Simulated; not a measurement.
TiMo under changes of volume

One of the cells (15.989 Å³/atom); the others are scaled copies at fixed shape and fractional positions:

```
Mo Ti
1.0
     1.59357   -2.36042    0.00000
     1.59357    2.36042    0.00000
     0.00000    0.00000    4.25072
Mo Ti
1 1
Direct
  0.00000 0.00000 0.00000
  0.50000 0.50000 0.50000
```

The cell comes from a database or a generator and needn't be the stable form of this composition.

```yaml
Program: an electronic-structure code
Functional: PBEsol
Potentials_or_basis: all-electron LAPW, scalar-relativistic
Cutoff: 282 eV (chosen from the basis error)
Basis_error_allowed: 0.0005 eV/atom
k_mesh: 10 × 10 × 6
Occupations: fermi-dirac, width 0.05 eV
Spin: no spin polarisation
```

```csv
volume (Å³/atom),energy over the lowest point (meV/atom),pressure (GPa)
15.030,5.01,4.7
15.350,0.00,0.6
15.669,?,?
15.989,12.92,-6.6
16.309,29.42,-9.7
16.629,51.78,-12.5
16.948,79.45,-15.0
```

Q: What does the run at 15.669 Å³/atom give?

A: Energy over the lowest point 2.89 meV/atom; pressure -3.2 GPa.

Worked out: A Birch-Murnaghan fit of order 3 (a polynomial in V^(-2/3)) to the other rows has its minimum at 15.39 Å³/atom with B0 = V·E''(V) = 187 GPa and B' = 3.7 at fixed shape and positions, which overstates the stiffness. It gives 2.89 meV/atom at 15.669 Å³/atom, against the run's 2.89, and -dE/dV = -3.3 GPa, against -3.2.

Energies are extrapolated to zero smearing.

Run times: 7 timed runs behind this (PBEsol single point; inputs of 2 atoms) took 25 to 31 s of wall time each (median 26 s), on one thread of AMD EPYC 7R43 (Zen 3). Launch command: `dft run input.yaml --threads 1 --pin off --max-ram 3072MiB --backend cpu --events-out ev --progress --plain --runs-dir out`. The hosts were shared, and the program was a development build.
